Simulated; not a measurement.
# ZnO: ideal shear of a crystal plane

Method: DFT r2SCAN, scalar-relativistic, plane waves, PAW. Settings: plane waves to 500 eV, k-mesh 9×9×3 (Γ-centred), Gaussian smearing 0.05 eV. No spin polarisation. Energies are free energies at this smearing, counted from the undisturbed cell; pressure is positive in compression.

Zero of the scan (relaxed at this level):

```
Zn O
1.0
    -1.61760   -2.80177    0.00000
     1.61760   -2.80177    0.00000
     0.00000    0.00000   10.42283
Zn O
4 4
Direct
  0.66667 0.66667 0.90512
  0.66667 0.66667 0.40512
  0.33333 0.33333 0.15512
  0.33333 0.33333 0.65512
  0.66667 0.66667 0.09493
  0.66667 0.66667 0.59493
  0.33333 0.33333 0.34493
  0.33333 0.33333 0.84493
```

The cut lies on the cell's a–b face, a (0 0 1) plane (indices in the standard cell, whose axes needn't be the Cartesian ones shown) of area 9.06 Å², between layers 1.98 Å apart. Vector c is tilted by f times 1·a + 0·b (length 3.235 Å) with the atoms' Cartesian places fixed: one unrelaxed fault a cell. The traction is dγ/du, the slope of γ against the slip u in Å. Some rows repeat others by symmetry and weren't run.

```csv
f,γ (mJ/m²),traction (GPa)
0.0000,0,0.0
0.1000,73,4.6
0.2000,305,9.6
0.3000,668,12.1
0.4000,1020,8.6
0.5000,1168,0.0
0.6000,1020,-8.6
0.7000,668,-12.1
0.8000,305,-9.6
0.9000,73,-4.6
```

Question: Read off the first barrier and the stress needed to climb it, and compare with Frenkel's sinusoid.

Answer: The first sampled maximum lies at f = 0.500, a slip of 1.62 Å, with γ ≈ 1168 mJ/m², which stands in for the unstable fault energy γ_us, and the steepest sampled slope before it is 12.1 GPa. A sinusoid γ = γ_us sin²(πu/λ) with its maximum there has λ = 3.24 Å and a largest slope πγ_us/λ = 11.3 GPa (1 mJ/m² per Å = 0.01 GPa). The stand-in is too high: the stress and forces give a traction of 3.1 GPa across the line at this point, so it is no saddle, and slip that bends off the line crosses lower.

Question: Is there a metastable fault on this line?

Answer: Apart from points where γ returns to about zero, no local minimum shows among the samples, so at this sampling the line offers no fault for a dislocation to split on; a fault can still lie off the line.

The cut is rigid; relaxing the faces lowers these energies and usually the stresses.

Cost: 6 runs of about 14 core-minutes in all, on Arm Neoverse V1 (shared hosts).